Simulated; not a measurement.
# TaN: what a set of calculations says

Plane-wave DFT with scalar-relativistic PAW potentials. The crystal relaxes under PBE to Fm-3m with a = 4.417 Å, 10.77 Å³/atom. No spin polarisation.

```
Ta N
1.0
     0.00000    2.20863    2.20863
     2.20863    0.00000    2.20863
     2.20863    2.20863    0.00000
Ta N
1 1
Direct
  0.50000 0.50000 0.50000
  0.00000 0.00000 0.00000
```

Each line comes from a run of its own, at the level named and at that level's relaxed cell.

- Compression. PBE: B0 = 329 GPa, B' = 4.4.
- Surfaces. r2SCAN: (100) TaN 0.62 J/m², work function 2.97 eV; (210) TaN 1.24 J/m², work function 3.43 eV.
- Under pressure. PBE: at 90 GPa the volume is 83.3 % of its rest value, relaxed within the start's symmetry (group found there: Fm-3m).

All values are for 0 K without zero-point motion.

Spin-orbit coupling is left out, which matters for the bands of heavy elements.

The reference crystal is the rock-salt form of TaN, which isn't its usual structure.

Timing: 22 of the runs behind this (inputs of 2 to 24 atoms) took 3.4 s to 41 min of wall time each (median 13 s), on 1 to 4 threads of various AMD EPYC, Arm Neoverse and Intel Xeon processors. The hosts were shared, and the program was a development build.
